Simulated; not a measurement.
**Bi$_{2}$Pt: reading a single point**

```
Pt Bi
1.0
     6.78387    0.00000    0.00000
     0.00000    6.78387    0.00000
     0.00000    0.00000    6.78387
Pt Bi
4 8
Direct
  0.00000 0.00000 0.00000
  0.50000 0.00000 0.50000
  0.50000 0.50000 0.00000
  0.00000 0.50000 0.50000
  0.38000 0.38000 0.38000
  0.12000 0.62000 0.88000
  0.88000 0.12000 0.62000
  0.62000 0.88000 0.12000
  0.62000 0.62000 0.62000
  0.88000 0.38000 0.12000
  0.12000 0.88000 0.38000
  0.38000 0.12000 0.88000
```

Single point with PBE, no spin polarisation. Cutoff 420 eV, PAW datasets, 5×5×5 Γ-centred k mesh, fermi-dirac filling (width 0.1 eV).

Problem. How is the charge shared?

Solution. Bader charges in e: Bi +0.42, Pt -0.84. In the mean Bi gives up most and Pt takes most.

Problem. Is it stable against the elements?

Solution. -0.18 eV an atom against the elements' usual phases (free molecules for gases, crystals otherwise, with no correction for O₂ or N₂), so it is bound against them; other compounds may still compete. Relaxing would lower it.

Problem. What happens at the Fermi level?

Solution. It is a metal, with about 3.1 states/eV a cell as the mean within 0.25 eV of the Fermi level, mostly Bi p (69 %) and Pt d (17 %).

Problem. What do density and ELF say about some of the short contacts?

Solution. Bi–Bi at 2.82 Å: least valence density 0.43 e/Å³ and ELF 0.55 there. Pt–Bi at 2.82 Å: least valence density 0.38 e/Å³ and ELF 0.40 there. These are pseudo-fields; inside the PAW spheres they differ from the all-electron ones.

Origin: a database entry at a rescaled volume. Caveats: atoms or cell far from equilibrium.

Run time, from a saved density: 2 min on 1 thread of Intel(R) Xeon(R) Platinum 8488C (Sapphire Rapids), with other jobs on the host, peak memory 1.4 GiB. The time holds forces, stress, Bader, DOS, bands, ELF.
